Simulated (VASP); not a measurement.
The system is NbRu.

```
CELL_PARAMETERS angstrom
3.00000 0.00000 0.00000
0.00000 3.00000 0.00000
0.00000 0.00000 3.38000
ATOMIC_POSITIONS crystal
Ru 0.50000 0.50000 0.50000
Nb 0.00000 0.00000 0.00000
```

* Program: VASP 6.6.1
* Task: relaxation of cell and atoms
* Functional: LDA
* Potentials or basis: VASP PAW LDA potentials, release 64 (Ru_pv, Nb_sv)
* Cutoff: 600 eV
* k mesh: 7 × 7 × 6
* Occupations: fermi-dirac, width 0.05 eV
* Spin: no spin polarisation

At the start: pressure -0.2 GPa; volume 15.21 Å³/atom.

How do energy, volume and symmetry change on relaxing?

Over 6 steps the energy falls by 5.8 meV/atom; space group P4/mmm (No. 123, to 0.05 Å).

The path:
```tsv
step	energy change (eV)	largest force (eV/Å)	pressure (GPa)	volume (Å³)
1	0.0000	0.0000	-0.15	30.42
2	-0.0111	0.0000	0.53	30.35
3	-0.0114	0.0000	0.62	30.34
4	-0.0114	0.0000	0.64	30.33
5	-0.0103	0.0000	-1.81	30.61
6	-0.0115	0.0000	-0.04	30.41
```

Final structure:
```xyz
2
Lattice="3.0302 0.0000 0.0000 0.0000 3.0302 0.0000 0.0000 0.0000 3.3114" Properties=species:S:1:pos:R:3 pbc="T T T"
Ru    1.5151    1.5151    1.6557
Nb    0.0000    0.0000    3.3114
```

The LDA cell relaxation behind this (2 atoms in its input) took 98 s on one MPI rank of AMD EPYC 9R45 (Zen 5). Command: `mpirun -np 1 vasp_std > vasp.out`. The host was shared with other jobs, which can slow a run.
